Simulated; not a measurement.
**TiPd: enthalpy against pressure**

TiPd, P4/mmm, a = 2.841 Å, c = 3.867 Å. The structure is a Materials Project entry; whether it is the stable form wasn't checked. The program: PBE, PAW, 420 eV, Γ-centred 14×14×12 mesh on 2 atoms, Gaussian smearing 0.10 eV; no spin polarisation. Cell and atoms are relaxed at each pressure, and no other structure is tried, so the rows at high pressure may lie past a change of phase. y is the enthalpy over the state at zero pressure; there V0 = 15.611 Å³/atom. The pressures are the targets, met within 0.04 GPa.

```tsv
P (GPa)	y (eV/atom)
-3.0	-0.2952
0.0	0.0000
3.0	0.2895
8.0	0.7607
15.0	?
30.0	2.7067
60.0	5.1294
```

Task: Fit y = c1 P + c2 P² + c3 P³ to the other rows, say what c1 and c2 mean, and predict the missing value.

Result: Least squares on the rows shown. y = 0.097277 P − 0.00027401 P² + 1.2928×10⁻⁶ P³. Since dH/dP = V, c1 is V0: 0.097277 eV/GPa × 160.2 = 15.584 Å³ against 15.611; c2 = −V0/(2B0) gives B0 = 178 GPa, where a Birch–Murnaghan fit to the volumes of the same runs (not shown) gives 154 GPa: a cubic over this range folds the higher terms into c2. At P = 15.0 the fit asked for gives 1.4019 eV/atom. The run gave 1.4002 eV/atom, so the fit is 0.0017 eV/atom too high, 0.031 % of the span of the series, against an rms of 0.0005 eV/atom on the fitted rows. With a term in P⁴ added, a fit to the same known rows predicts 1.3998 eV/atom, so most of the miss is curvature that the known rows already hold.

The mesh isn't the same in all rows (14×14×12, 16×16×12).

Timing: 7 of the runs behind this (inputs of 2 atoms) took 30 to 57 s of wall time each (median 36 s), on one thread (processor not recorded). Among them: PBE cell relaxation, 54 s. The program was a development build.
